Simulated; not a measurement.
# ScRu: a sweep of the smearing

The task here is to estimate one member of a computed series from the others.

Computed with an electronic-structure code (DFT, PBE, all-electron LAPW, scalar-relativistic, unless a step's input says otherwise).

### The system as given

Symmetry: Pm-3m, No. 221, cubic system. The conventional cell has a = 3.203 Å, b = 3.203 Å, c = 3.203 Å, α = 90.00°, β = 90.00°, γ = 90.00°. Around Sc (site symmetry m-3m) lie 8 Ru at 2.77 Å. Ru (site symmetry m-3m) has 8 Sc at 2.77 Å as nearest neighbours.

Structure file:

```cif
data_structure
_symmetry_space_group_name_H-M 'Pm-3m'
_symmetry_Int_Tables_number 221
_cell_length_a 3.2030
_cell_length_b 3.2030
_cell_length_c 3.2030
_cell_angle_alpha 90.000
_cell_angle_beta 90.000
_cell_angle_gamma 90.000
_cell_volume 32.86
loop_
_atom_site_label
_atom_site_type_symbol
_atom_site_symmetry_multiplicity
_atom_site_Wyckoff_symbol
_atom_site_fract_x
_atom_site_fract_y
_atom_site_fract_z
_atom_site_occupancy
Sc1 Sc 1 b 0.50000 0.50000 0.50000 1
Ru1 Ru 1 a 0.00000 0.00000 0.00000 1
```

The file gives the conventional cell by its symmetry; the runs use the cell typed in the input.

The cell comes from a crystallographic database entry that wasn't checked; take it as a given geometry, which may be far from equilibrium.

Atoms are numbered in the order of the input: Sc1, Ru2.

The first run:

The input, input.yaml:

```yaml
crystal:
  lattice:
    - [3.203, 0.0, 0.0]
    - [0.0, 3.203, 0.0]
    - [0.0, 0.0, 3.203]
  atoms:
    - { symbol: Sc, position: [0.5, 0.5, 0.5] }
    - { symbol: Ru, position: [0.0, 0.0, 0.0] }
kpoints:
  mp_grid: { grid: [10, 10, 10] }
scf:
  occupations: { method: gaussian, width: 0.05 }
hamiltonian:
  xc: pbe
  pseudopotentials: { kind: all_electron, lapw: { basis_error: 0.00025 } }
output:
  forces: true
  stress: true
  eigenvalues: true
```

Steps of the session up to this table: With Gaussian smearing of 0.05 eV; With Gaussian smearing of 0.2 eV; With cold smearing of 0.15 eV; With Fermi–Dirac smearing of 0.01 eV; With tetrahedron filling.

One of the session's tables, all rows but one given; the rest of the session is left out.

It belongs to the step «The sweep in one table». 

```
                       smearing  energy from the first row (meV/atom)
   Gaussian smearing of 0.05 eV                                  0.00
    Gaussian smearing of 0.2 eV                                 -1.06
       cold smearing of 0.15 eV                                     ?
Fermi–Dirac smearing of 0.01 eV                                  0.17
            tetrahedron filling                                 -4.37
```

Q: Estimate the row for cold smearing of 0.15 eV from the others.

As computed: energy from the first row (meV/atom): -0.25. In the column «energy from the first row (meV/atom)» it lies between Gaussian smearing of 0.2 eV (-1.06) and Gaussian smearing of 0.05 eV (0.00).

Energies are those extrapolated to zero smearing.

Limits of these values: Warnings in the runs' records: band table not solved further, tetrahedron derivatives may miss energy slope.

Cost: 5 timed runs behind this (inputs of 2 atoms) needed 17 to 19 s of wall time each (median 17 s), on one thread (processor not recorded). The program was a development build.
